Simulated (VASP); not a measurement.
Runs of VASP 6.6.1 on LaSb. Symmetry: Fm-3m, No. 225, cubic system. The conventional cell has a = 6.490 Å, b = 6.490 Å, c = 6.490 Å, α = 90.00°, β = 90.00°, γ = 90.00°. La (site symmetry m-3m) has 6 Sb at 3.25 Å as nearest neighbours. Sb (site symmetry m-3m) has 6 La at 3.25 Å as nearest neighbours. 

```csv
task,level,potentials or basis,cell,cutoff (eV),k mesh for the DOS,occupations for the DOS,pressure (GPa)
relaxation of cell and atoms,PBEsol,"VASP PAW PBE potentials, release 64 (La, Sb)",relaxed,600,-,-,0.0
band structure,LDA,"VASP PAW LDA potentials, release 64 (La, Sb)","Fm-3m, 33.58 Å³/atom",520,-,-,(a)
band structure,r2SCAN,"VASP PAW PBE potentials, release 64 (La, Sb)","Fm-3m, 33.58 Å³/atom",520,-,-,3.0
band structure,PBE,"VASP PAW PBE potentials, release 64 (La, Sb)","Fm-3m, 33.58 Å³/atom",520,-,-,2.5
```

Alike in all rows: no spin polarisation; k mesh 10 × 10 × 10; smearing methfessel-paxton 0.1 eV.

Task: Fill in the values left out.

Result: (a) -1.3.

Caveats: the PAW data sets were made with another functional, which shifts forces and pressure a little (some runs).

Wall time of the runs with 2 atoms in the input: PBEsol cell relaxation, 59 s; PBE band structure, 71 s; LDA band structure, 80 s; r2SCAN band structure, 3 min. They ran on 4 MPI ranks of Intel Xeon Platinum 8488C (Sapphire Rapids). Launch command: `mpirun -np 4 vasp_std > vasp.out`. This isn't a like-for-like benchmark. The hosts were shared with other jobs.
